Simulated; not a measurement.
Smearing, entropy and the zero-width energy in NbP₂

The calculation used DFT PBEsol, scalar-relativistic, plane waves, PAW.

```yaml
crystal:
  lattice:
    - [4.44400, -1.65186, 0.00000]
    - [4.44400, 1.65186, 0.00000]
    - [-3.68224, 0.00000, 6.62289]
  atoms:
    - { symbol: Nb, position: [0.84015, 0.84015, 0.79883] }
    - { symbol: Nb, position: [0.15985, 0.15985, 0.20117] }
    - { symbol: P, position: [0.59729, 0.59729, 0.90152] }
    - { symbol: P, position: [0.40271, 0.40271, 0.09848] }
    - { symbol: P, position: [0.13268, 0.13268, 0.52639] }
    - { symbol: P, position: [0.86732, 0.86732, 0.47361] }
```

| Item | Value |
| --- | --- |
| plane-wave cutoff | 420 eV |
| Γ-centred k-mesh | 12×12×6 |
| spin treatment | unpolarised |

The same metal under several smearings of width σ, on one mesh. F is the free energy, TS the smearing's entropy term for the cell of 6 atoms, and E = F + TS. Gaussian occupations are ½ erfc[(ε − μ)/σ], and N counts both spins.

```csv
rule,σ (eV),F − F(narrowest) (meV/atom),TS (meV/cell)
Fermi–Dirac,0.01,0.000,0.165
Fermi–Dirac,0.3,-29.586,514.335
Fermi–Dirac,0.5,-124.423,2025.170
Gaussian,0.05,-0.032,0.431
Gaussian,0.1,-0.128,1.534
Gaussian,0.2,-0.600,8.863
```

Question: For a density of states N (both spins) that is flat over the smeared range, TS = Nσ²/2 (Gaussian) and (π²/3)Nσ² (Fermi–Dirac). What N does each run give?

Answer:
```tsv
rule	σ (eV)	N (states/eV a cell)
Fermi–Dirac	0.01	0.50
Fermi–Dirac	0.3	1.74
Fermi–Dirac	0.5	2.46
Gaussian	0.05	0.34
Gaussian	0.1	0.31
Gaussian	0.2	0.44
```

Equal entropy needs σ_Gauss = π√(2/3) σ_FD = 2.57 σ_FD, so a Fermi–Dirac width acts like a Gaussian one 2.57 times as large. At moderate widths N lies between 0.31 and 0.44. The drift shows structure in the density of states within the smeared window (a rise with width points to a dip at the Fermi level, a fall to a peak or a steep flank), or a mesh too coarse for the narrower widths. At the narrowest widths only the few mesh levels within σ of μ count, so N can scatter there.

Question: To second order F = E0 − TS/2 and E = E0 + TS/2. How well does E0 = (E + F)/2 undo the smearing?

Answer:
| rule | σ (eV) | F − E0(narrowest) (meV/atom) | (E + F)/2 − E0(narrowest) (meV/atom) |
| --- | --- | --- | --- |
| Fermi–Dirac | 0.01 | -0.01 | 0.00 |
| Fermi–Dirac | 0.3 | -29.60 | 13.26 |
| Fermi–Dirac | 0.5 | -124.44 | 44.33 |
| Gaussian | 0.05 | -0.05 | -0.01 |
| Gaussian | 0.1 | -0.14 | -0.01 |
| Gaussian | 0.2 | -0.61 | 0.12 |

At Gaussian 0.2 eV the free energy is off by -0.61 meV/atom and the mean by 0.12. What remains is of order σ⁴ plus the mesh error of the narrowest run, which is no exact reference. Forces and stress are derivatives of F, not of E0, so they keep the σ² error.

7 further runs of this set aren't shown.

The broad-smearing entropies point to a metal whose Fermi level lies in a dip of the density of states. The apparent N climbs from 0.44 at Gaussian 0.2 eV to 1.74 and 2.46 for the two wide Fermi–Dirac runs, as denser states on either side are drawn in. The narrower runs don't follow this rise and leave the floor of the dip unresolved.

Such a dip suits the bonding. With half the phosphorus paired and half present as isolated phosphide, formal counting leaves niobium close to d⁰, so the Fermi level probably falls where mainly P p bonding states give way to Nb d states, as expected of a semimetal.

The same dip explains why the averaged energy overshoots. Entropy that grows faster than σ² makes adding TS/2 to F an overcorrection, hence the positive errors of 13.26 and 44.33 meV/atom. Entropy alone can't show whether electron and hole pockets compensate each other.

Run times: 6 timed runs behind this (PBEsol single point; inputs of 6 atoms) took 38 to 54 s of wall time each (median 47 s), on one thread of Arm Neoverse V2 or Intel Xeon Platinum 8259CL (Skylake/Cascade Lake). Launch command: `dft run input.yaml --threads 1 --pin off --max-ram 2560MiB --backend cpu --events-out ev --progress --plain --runs-dir out`. The hosts were shared, and the program was a development build.
